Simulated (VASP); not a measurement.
Runs of VASP 6.6.1 on GaHO2. The structure is orthorhombic, space group Pmn2_1 (No. 31). The conventional cell has a = 2.965 Å, b = 4.334 Å, c = 4.900 Å, α = 90.00°, β = 90.00°, γ = 90.00°. Around Ga (site symmetry m) lie 6 O at 1.94 to 2.11 Å. O (site symmetry m) has 1 H at 1.53 Å as nearest neighbours. O (site symmetry m) has 1 H at 1.02 Å as nearest neighbours. Around H (site symmetry m) lie 1 O at 1.02 Å. The cell comes from a database or a generator and needn't be the stable form of this composition.

```csv
task,level,potentials or basis,spin,cell,cutoff (eV),smearing,other keys,gap on the mesh (eV),pressure (GPa),moment (μB),largest force (eV/Å)
atomic charges,vdW-DF-cx,"VASP PAW PBE potentials, release 64 (Ga_d, O, H)",off,cell strained at random at fixed volume,520,gaussian 0.05 eV,-,3.36,2.6,-,0.62
relaxation of cell and atoms,PBEsol+D3(BJ),"VASP PAW PBE potentials, release 54 (Ga_d, O, H)","collinear, ferromagnetic start",relaxed,600,fermi-dirac 0.1 eV,-,3.59,-0.1,0.00,0.01
single point,PBE,"VASP PAW PBE potentials, release 64 (Ga_d, O, H)",off,as given,520,gaussian 0.05 eV,-,(a),8.6,-,0.31
band structure,r2SCAN,"VASP PAW PBE potentials, release 64 (Ga_d, O_s, H_s)",off,volume scaled by 1.15,400,fermi-dirac 0.1 eV,-,2.62,(b),-,0.95
single point,PBEsol+rVV10,"VASP PAW PBE potentials, release 64 (Ga_d, O, H)","collinear, antiferromagnetic start","atoms moved at random, drawn with an rms of 0.1 Å",520,tetrahedron,ISMEAR = -5; SIGMA = 0.1; ALGO = VeryFast; PREC = Normal,3.03,1.3,0.00,3.35
```

Alike in all rows: k mesh 9 × 6 × 6.

**Question.** Fill in the values left out.

**Answer.** (a) 3.41; (b) -22.8.

Caveats: the PAW data sets were made with another functional, which shifts forces and pressure a little (some runs).

A k mesh can miss the band edges, and the runs leave out spin-orbit coupling on Ga.

Run time: the PBEsol+D3(BJ) cell relaxation behind this (8 atoms in its input) took 24 min of wall time on one MPI rank of Intel Xeon 6975P-C (Granite Rapids). The host was shared with other jobs.
